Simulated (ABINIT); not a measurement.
CuO (Tenorite):

```
Cu O
1.0
     2.34465   -1.71340    0.00000
     2.34465    1.71340    0.00000
    -0.86055    0.00000    5.05944
Cu O
2 2
Direct
  0.49680 0.00320 0.50000
  0.00320 0.49680 0.00000
  0.40560 0.57140 0.75370
  0.57140 0.40560 0.25370
```

| Property | Result |
| --- | --- |
| Program | ABINIT 10.8.3 (patched build) |
| Task | single point |
| Functional | PBE |
| Potentials or basis | JTH PAW PBE v2.0 |
| Cutoff | 707 eV |
| k mesh | 10 × 10 × 5 |
| Occupations | fermi-dirac, width 0.05 eV |
| Spin | no spin polarisation |

On this cell: pressure 5.5 GPa; largest force 0.773 eV/Å; band gap on the k mesh none (metal or under the smearing width).

The same run follows on a disturbed copy (atoms moved at random, drawn with an rms of 0.05 Å):

```
CELL_PARAMETERS angstrom
2.34465 -1.71340 0.00000
2.34465 1.71340 0.00000
-0.86055 0.00000 5.05944
ATOMIC_POSITIONS crystal
Cu 0.50570 0.99000 0.49524
Cu 0.01154 0.50101 0.99728
O 0.40012 0.57752 0.76099
O 0.57635 0.41408 0.25814
```

Q: What changes?

A: The energy (extrapolated to zero smearing) moves by +19.8 meV/atom; pressure 6.4 GPa; largest force 1.604 eV/Å; band gap on the k mesh none (metal or under the smearing width).

Forces on the atoms (eV/Å):
```
Cu  -0.215  0.232  0.891
Cu  -1.142  0.531  0.827
O    0.926 -0.752 -1.071
O    0.430 -0.011 -0.646
```

Stress tensor (GPa, compression positive):
```
 6.86 -0.02 -2.84
-0.02  6.56  0.77
-2.84  0.77  5.67
```

Caveats: the run has no spin polarisation; semilocal functionals often make such compounds metallic where correlation or magnetic order opens a gap, which also shifts bond lengths.

Of two timed runs behind this (PBE single point; inputs of 4 atoms), the shorter took 5.6 min of wall time and the longer 10 min, on one thread of Arm Neoverse V2. Launch command: `abinit run.abi > log 2>&1`. The hosts were shared with other jobs.
